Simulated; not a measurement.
## Bands of LiPd

```
CELL_PARAMETERS angstrom
2.77623 0.00000 0.00000
-1.38811 2.40428 0.00000
0.00000 0.00000 4.10622
ATOMIC_POSITIONS crystal
Li 0.00000 0.00000 0.00000
Pd 0.33333 0.66667 0.50000
```

Atoms are numbered in the order listed.

Conventional cell: a = 2.776 Å, b = 2.776 Å, c = 4.106 Å, α = 90.00°, β = 90.00°, γ = 120.00°. Around Li (atom 1) lie 6 Pd at 2.60 Å and 6 Li at 2.78 Å. Pd (atom 2) is surrounded by 6 Li at 2.60 Å and 6 Pd at 2.78 Å.

The cell is the one relaxed in the Materials Project (mp-2744), not relaxed further here; entries there can be hypothetical.

Spin polarisation is left out, and whether a magnetic state lies lower isn't shown here.

The calculation used an electronic-structure code, DFT, r2SCAN, all-electron LAPW, scalar-relativistic.

Numerical set-up: a Γ-centred 15×15×9 k mesh, Fermi–Dirac smearing of 0.05 eV, basis error target 1 meV/atom, no spin polarisation.

Points in fractions of the reciprocal vectors of this cell: Γ (0, 0, 0), M (0.5, 0, 0), K (0.333, 0.333, 0), A (0, 0, 0.5), L (0.5, 0, 0.5), H (0.333, 0.333, 0.5). The path joins them by straight lines in the order Γ–M–K–Γ–A–L–H–A–L; legs that retrace an earlier one aren't tabulated. Energies are in eV from the Fermi level.

List the levels at H between -14 and 6.5 eV.

-3.51, -3.14, -3.01, -2.77, -1.79, 3.22, 6.05, 6.46.

List the levels at Γ between -14 and 6.5 eV.

-6.14, -4.09, -2.69 (×2), -1.23 (×2), 1.43.

List the levels at K between -14 and 6.5 eV.

-3.19, -3.01, -2.97, -2.93, -2.78, 3.47, 4.11.

What is the band gap?

none: with an odd electron count and no spin polarisation the bands can't all be full, a metal in this set-up (spin order or a larger cell could open a gap).

Cost: the run behind this (2 atoms in its input) needed 47 s of wall time on one thread (processor not recorded). Command: `dft run input.yaml --threads 1 --pin off --max-ram 2048MiB --backend cpu --events-out ev --progress --plain --runs-dir out`. The program was a development build.
